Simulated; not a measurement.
## BaCd, space group Pm-3m: a frozen displacement of one atom, step by step

Program: an electronic-structure code, Python API.

The script reads `bacd.extxyz`:
```text
2
Lattice="4.2519734 0.0 0.0 0.0 4.2519734 0.0 0.0 0.0 4.2519734" Properties=species:S:1:pos:R:3 pbc="T T T"
Ba    0.00000000    0.00000000    0.00000000
Cd    2.12598670    2.12598670    2.12598670
```

Run as a notebook:

**Cell 1**
```python
import dft as az
import numpy as np

crystal = az.Crystal.from_extxyz('bacd.extxyz')

inverse = np.linalg.inv(np.array(crystal.lattice.vectors))
home = np.array(crystal.sites[0].position)
values = np.linspace(-0.1, 0.1, 5)
energies, pulls = [], []
for shift in values:
    moved = crystal.move(0, to=home + shift * inverse[0])
    job = (
        moved.calculation()
        .functional('PBE')
        .basis(38 * az.Ry)
        .kpoints(5, 5, 5)
        .occupations('fermi_dirac', width=0.1)
        .scf(tolerance=1e-07)
        .forces()
    )
    rep = job.run(threads=1).report
    energies.append(rep['free_energy_ev'])
    pulls.append(rep['forces_ev_ang'][0][0])
```

**Cell 2**
```python
# the force is minus the slope of the free energy
print('shift (A)   dE (eV)   force along x (eV/A)')
for shift, e, f in zip(values, energies, pulls):
    print(f'{shift:8.3f} {e - energies[2]:10.5f} {f:12.4f}')
print(f'stiffness from energies {2 * np.polyfit(values, energies, 2)[0]:.3f}, from forces {-np.polyfit(values, pulls, 1)[0]:.3f} eV/A^2')
```
Output:
```text
shift (A)   dE (eV)   force along x (eV/A)
  -0.100    0.00741       0.1483
  -0.050    0.00185       0.0741
   0.000    0.00000      -0.0000
   0.050    0.00185      -0.0741
   0.100    0.00741      -0.1483
stiffness from energies 1.482, from forces 1.483 eV/A^2
```

The curvature of the energy gives 1.482 eV/Å² and the slope of the force 1.483 eV/Å², a positive curvature.

What to keep in mind:
- The mesh is modest for a metal, so energies can be off by several to tens of meV an atom and pressures by half a GPa or more; differences at equal mesh fare better.
- In a metal a curvature from energy changes of a few meV or less hangs on mesh and smearing, in size and even in sign.
- This cell is a computed structure, which may not be the phase found in nature.
- All periodic images of the atom move with it, so the curvature is one diagonal element of the zone-centre force constants and no normal mode; a positive value doesn't exclude soft modes in which several atoms move.
- The whole script took 14 s on 1 thread of Arm Neoverse V1, on a shared host, peak memory 0.43 GiB.

(Lines on the test bed's own set-up are left out of the output.)
